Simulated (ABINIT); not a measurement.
The system is SnS2.

```xyz
6
Lattice="3.6758 0.0000 0.0000 -1.8379 3.1834 0.0000 0.0000 0.0000 12.3389" Properties=species:S:1:pos:R:3 pbc="T T T"
Sn    1.8379    1.0611    1.5425
Sn    0.0000    2.1223    7.7120
S     0.0000    0.0000    6.2508
S     0.0000    0.0000    0.0813
S     0.0000    2.1223    3.0034
S     1.8379    1.0611    9.1728
```

Measurements of this composition are mostly on another form, of space group No. 164.

- Program: ABINIT 10.8.3 (patched build)
- Task: single point
- Functional: PBE
- Potentials or basis: JTH PAW PBE v2.0
- Cutoff: 599 eV
- k mesh: 8 × 8 × 3
- Occupations: fermi-dirac, width 0.05 eV
- Spin: no spin polarisation

On this cell: pressure 2.2 GPa; largest force 0.227 eV/Å; band gap on the k mesh 1.41 eV, indirect (least direct gap 1.62 eV).

The same run follows on a disturbed copy (atoms moved at random, drawn with an rms of 0.05 Å):

```
Sn S
1.0
     3.67585    0.00000    0.00000
    -1.83792    3.18338    0.00000
     0.00000    0.00000   12.33895
Sn S
2 4
Direct
  0.64686 0.32329 0.12556
  0.32850 0.66170 0.62293
  0.98899 0.98303 0.50954
  0.99401 0.98204 0.00460
  0.33943 0.66604 0.24321
  0.67166 0.33933 0.74538
```

**Question.** What changes?

**Answer.** The energy moves by +9.8 meV/atom; pressure 2.2 GPa; largest force 1.017 eV/Å; band gap on the k mesh 1.35 eV, indirect (least direct gap 1.58 eV).

Forces in eV/Å, atoms in the order of the input:
```
Sn   0.416  0.021 -0.400
Sn   0.045 -0.055  1.015
S    0.013  0.202 -0.837
S   -0.159  0.092  0.076
S   -0.260 -0.106  0.356
S   -0.055 -0.153 -0.210
```

Stress tensor (GPa, compression positive):
```
 2.27 -0.04 -0.23
-0.04  2.14 -0.84
-0.23 -0.84  2.32
```

Caveats: spin-orbit coupling is left out, which moves the levels of the heavy elements; an odd mesh through Γ misses points on the zone boundary, where band edges often lie; this functional lacks dispersion, which binds the layers, so the pressure and a relaxed spacing across them are unreliable (some runs).

Timing: of two timed runs behind this (PBE single point; inputs of 6 atoms), the shorter needed 2.6 min of wall time and the longer 13 min, on one thread of Arm Neoverse V1. Launch command: `abinit run.abi > log 2>&1`. The hosts were shared with other jobs.
